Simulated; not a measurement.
**BaCuSF: the band gap up the ladder of functionals**

The task here is to estimate one member of a computed series from the others.

The runs shown are made with an electronic-structure code. PAW datasets, plane waves. Calculated at 0 K for a non-magnetic cell.

**Starting point**

The cell was relaxed beforehand with r2SCAN.

It is tetragonal, P4/nmm (No. 129); a = 4.092 Å, c = 9.070 Å in the conventional setting, 18.99 Å³ an atom. Ba has 4 F at 2.61 Å; Cu has 4 S at 2.42 Å; S has 4 Cu at 2.42 Å; F has 4 Ba at 2.61 Å and 4 F at 2.89 Å.

The structure in full:

```
Ba Cu S F
1.0
     4.09219    0.00000    0.00000
     0.00000    4.09219    0.00000
     0.00000    0.00000    9.07027
Ba Cu S F
2 2 2 2
Cartesian
  0.0000 2.0461 7.4460
  2.0461 0.0000 1.6242
  2.0461 2.0461 4.5351
  0.0000 0.0000 4.5351
  0.0000 2.0461 3.2356
  2.0461 0.0000 5.8347
  2.0461 2.0461 0.0000
  0.0000 0.0000 0.0000
```

The first run:

File input.yaml:

```yaml
crystal:
  lattice:
    - [4.0921891525, 0.0, 0.0]
    - [0.0, 4.0921891525, 0.0]
    - [0.0, 0.0, 9.0702732454]
  atoms:
    - { symbol: Ba, position: [0.0, 0.5, 0.8209261723] }
    - { symbol: Ba, position: [0.5, 0.0, 0.1790738277] }
    - { symbol: Cu, position: [0.5, 0.5, 0.5] }
    - { symbol: Cu, position: [0.0, 0.0, 0.5] }
    - { symbol: S, position: [0.0, 0.5, 0.3567271319] }
    - { symbol: S, position: [0.5, 0.0, 0.6432728681] }
    - { symbol: F, position: [0.5, 0.5, 0.0] }
    - { symbol: F, position: [0.0, 0.0, 0.0] }
kpoints:
  mp_grid: { grid: [6, 6, 4] }
  band_path:
    path:
      - [[0.0, 0.0, 0.0], [1.152722354328e-52, 0.5, -9.994701341252e-36], [0.5, 0.5, 1.498413981475e-34], [0.0, 0.0, 0.0], [1.887535410864e-52, 1.2777614961e-52, 0.5], [-1.512781320245e-51, 0.5, 0.5], [0.5, 0.5, 0.5], [1.887535410864e-52, 1.2777614961e-52, 0.5]]
      - [[1.152722354328e-52, 0.5, -9.994701341252e-36], [-1.512781320245e-51, 0.5, 0.5]]
      - [[0.5, 0.5, 1.498413981475e-34], [0.5, 0.5, 0.5]]
    npoints: 10
hamiltonian:
  xc: pbe
scf:
  occupations: { method: fermi_dirac, width: 0.02 }
  n_extra_bands: 6
output:
  forces: true
  stress: true
  eigenvalues: true
  write_density: true
  write_potential: true
  elf: true
  volumetric_format: npy
```

Started as:

```
$ dft run input.yaml --threads 4 --pin off --max-ram 5529MiB --backend cpu --events-out ev --progress --plain --runs-dir out
```

Steps of the session up to this table: PBE band path; r2SCAN; HSE06; PBE+SOC; PBE0 at the same geometry.

One of the session's tables, all rows but one given; the rest of the session is left out.

```
  level  gap (eV)
    PBE         ?
 r2SCAN      1.86
  HSE06      2.77
PBE+SOC      1.57
   PBE0      3.49
```

Estimate the missing values for PBE.

**Answer.** gap (eV): 1.59. In the column «gap (eV)» it lies between PBE+SOC (1.57) and r2SCAN (1.86).

Meshes: PBE 6×6×4, r2SCAN 6×6×4, HSE06 4×4×2, PBE+SOC 6×6×4, PBE0 4×4×2

PBE reaches 57 % of the HSE06 value, and r2SCAN 67 %. PBE0 lies 0.72 eV above HSE06, which differs from it by screening the long-range exchange.

Caveats from the session: Warnings in the runs' records: stress exchange threshold loose, stress scf threshold loose.

Time and hardware: 5 timed runs behind this (inputs of 8 atoms) needed 7.8 to 79 s of wall time each (median 28 s), on 4 threads of Intel Xeon Platinum 8559C (Emerald Rapids). For example: PBE band structure, 7.8 s; r2SCAN single point, 9.2 s; PBE0 single point, 71 s; HSE06 single point, 79 s. This isn't a like-for-like benchmark. The hosts were shared, and the program was a development build.
